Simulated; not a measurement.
CsH: the effect of functional

Crystal: CsH.

```
CELL_PARAMETERS angstrom
0.00000 3.18800 3.18800
3.18800 0.00000 3.18800
3.18800 3.18800 0.00000
ATOMIC_POSITIONS crystal
Cs 0.00000 0.00000 0.00000
H 0.50000 0.50000 0.50000
```

Alike in all runs:

```yaml
Program: an electronic-structure code
Task: band structure
Potentials_or_basis: all-electron LAPW, scalar-relativistic
Basis_error_allowed: 0.001 eV/atom
k_mesh: 7 × 7 × 7
Occupations: fermi-dirac, width 0.05 eV
Spin: no spin polarisation
```

```csv
functional,cutoff,gap on the mesh (eV),pressure (GPa)
PBE,100 eV (chosen from the basis error),?,?
LDA,98 eV (chosen from the basis error),2.23,-1.3
PBEsol,99 eV (chosen from the basis error),2.41,-0.5
r2SCAN,100 eV (chosen from the basis error),2.91,0.0
```

Q: What does the run with functional PBE give?

A: gap on the mesh 2.57 eV; pressure 0.3 GPa.

Caveats: spin-orbit coupling is left out, which moves the levels of the heavy elements; the mesh misses the band edges, which the band path finds closer together.

Wall-clock times with 2 atoms in the input: PBEsol band structure, 3.5 s; PBE band structure, 3.6 s; LDA band structure, 3.6 s; r2SCAN band structure, 4.8 s. They ran on one thread of Arm Neoverse V2. Each time covers all that its run computed. The hosts were shared, and the program was a development build.
